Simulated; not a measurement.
LiPb, DFT, PBEsol, all-electron PAW with datasets made for the crystal, scalar-relativistic, run on 1 thread of Arm Neoverse V2 on a shared host.

The cell is COD entry 1523130, as deposited and not checked against the literature; nothing was relaxed. The listed cell was then made from it by scaling, straining or moving an atom.

Command: `dft run input.yaml --threads 1 --pin off --max-ram 3072MiB --backend cpu --events-out ev --progress --plain --runs-dir out`

```yaml
crystal:
  lattice:
    - [2.4935002839, 1.4396230601, 2.0214166]
    - [-2.4935002839, 1.4396230601, 2.0214166]
    - [0.0, -2.8792461203, 2.0214166]
  atoms:
    - { symbol: Li, position: [0.5, 0.5, 0.5] }
    - { symbol: Pb, position: [0.0, 0.0, 0.0] }
kpoints:
  mp_grid: { grid: [10, 10, 10] }
scf:
  occupations: { method: fermi_dirac, width: 0.03 }
hamiltonian:
  xc: pbesol
  pseudopotentials: { kind: all_electron, datasets: crystal }
output:
  forces: true
  stress: true
  eigenvalues: true
  efg: { contact_densities: true }
```

How large is the problem that the program sets up?

116 irreducible k-points, 437 plane waves at Γ, 14 bands.

About how long does it take, and how much memory does it use?

8.7 s of wall time for 8 SCF iterations, with a peak of 0.45 GiB. Times on shared machines scatter by tens of per cent.

And the same cell and mesh by PAW (frozen-core files), asked for forces, stress, eigenvalues, efg, on the same hardware?

4.3 s, peak memory 0.39 GiB.
